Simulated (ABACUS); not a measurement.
The system is GaAs.

```
As Ga
1.0
     3.99359    0.00000    0.00000
    -1.99680    3.45855    0.00000
     0.00000    0.00000    6.58611
As Ga
2 2
Direct
  0.66667 0.33333 0.87402
  0.33333 0.66667 0.37402
  0.66667 0.33333 0.49998
  0.33333 0.66667 0.99998
```

Measurements of this composition are mostly on another form, of space group No. 216.

| Item | Value |
| --- | --- |
| Program | ABACUS 3.10.1 |
| Task | single point |
| Functional | PBE |
| Potentials or basis | PseudoDojo NC SR 0.4.1 PBE standard |
| Cutoff | 1143 eV |
| Density cutoff | 4572 eV |
| Basis | plane waves |
| k mesh | 8 × 8 × 4 |
| Occupations | fermi-dirac, width 0.05 eV |
| Spin | no spin polarisation |

On this cell: pressure 2.8 GPa; largest force 0.014 eV/Å; band gap on the k mesh 0.47 eV, direct.

The same run follows on a disturbed copy (atoms moved at random, drawn with an rms of 0.05 Å):

```
As Ga
1.0
     3.99359    0.00000    0.00000
    -1.99680    3.45855    0.00000
     0.00000    0.00000    6.58611
As Ga
2 2
Direct
  0.66864 0.34380 0.87142
  0.31876 0.66348 0.37364
  0.67061 0.33111 0.49952
  0.33637 0.66425 0.00664
```

Task: What does the disturbed cell give?

Result: The energy moves by +13.0 meV/atom; pressure 3.0 GPa; largest force 0.726 eV/Å; band gap on the k mesh 0.32 eV, direct.

Forces on the atoms (eV/Å):
```
As   0.287 -0.374  0.294
As   0.679  0.087  0.208
Ga  -0.665 -0.062  0.059
Ga  -0.301  0.349 -0.561
```

Stress tensor (GPa, compression positive):
```
 3.18  0.58 -0.98
 0.58  1.98  0.27
-0.98  0.27  3.75
```

A k mesh can miss the band edges.

Cost: of two timed runs behind this (PBE single point; inputs of 4 atoms), the shorter needed 32 s of wall time and the longer 2.2 min, on 4 MPI ranks of Intel Xeon Platinum 8375C (Ice Lake). Launch command: `OMP_NUM_THREADS=1 mpirun -np 4 abacus > log`. The hosts were shared with other jobs.
